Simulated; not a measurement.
The system is BiBrO.

```
Bi Br O
1.0
     3.91600    0.00000    0.00000
     0.00000    3.91600    0.00000
     0.00000    0.00000    8.07700
Bi Br O
2 2 2
Direct
  0.50000 0.00000 0.84600
  0.00000 0.50000 0.15400
  0.50000 0.00000 0.34700
  0.00000 0.50000 0.65300
  0.50000 0.50000 0.00000
  0.00000 0.00000 0.00000
```

Base run:

| Item | Value |
| --- | --- |
| Program | unnamed code |
| Functional | LDA |
| Potentials or basis | built-in PAW |
| Cutoff | 420 eV (not typed: the program's choice for these potentials) |
| k mesh | 7 × 7 × 4 |
| Occupations | fermi-dirac, width 0.05 eV |
| Spin | no spin polarisation |

Its results: band gap on the k mesh 2.05 eV, indirect (least direct gap 2.21 eV); pressure -2.6 GPa; largest force 0.192 eV/Å.

Problem. The run is repeated on the same cell with these changes: functional from LDA to PBEsol. What comes out?

Solution. Band gap on the k mesh 2.08 eV, indirect (least direct gap 2.27 eV); pressure 0.0 GPa; largest force 0.158 eV/Å.

PBEsol binds less tightly than LDA, so the same cell stands under more pressure.

Caveats: spin-orbit coupling is left out, which as a rule narrows the gap of such compounds by several tenths of an eV; the PAW data sets come from PBE, with cores solved anew for the run's functional, which leaves a small shift of forces and pressure.

Wall time of the runs with 6 atoms in the input: LDA band structure, 15 s; PBEsol band structure, 15 s. They ran on 2 threads of Arm Neoverse V1. Launch command: `dft run input.yaml --threads 2 --pin off --max-ram 5632MiB --backend cpu --events-out ev --progress --plain --runs-dir out`. Each time covers all that its run computed. The hosts were shared with other jobs. The program was a development build.
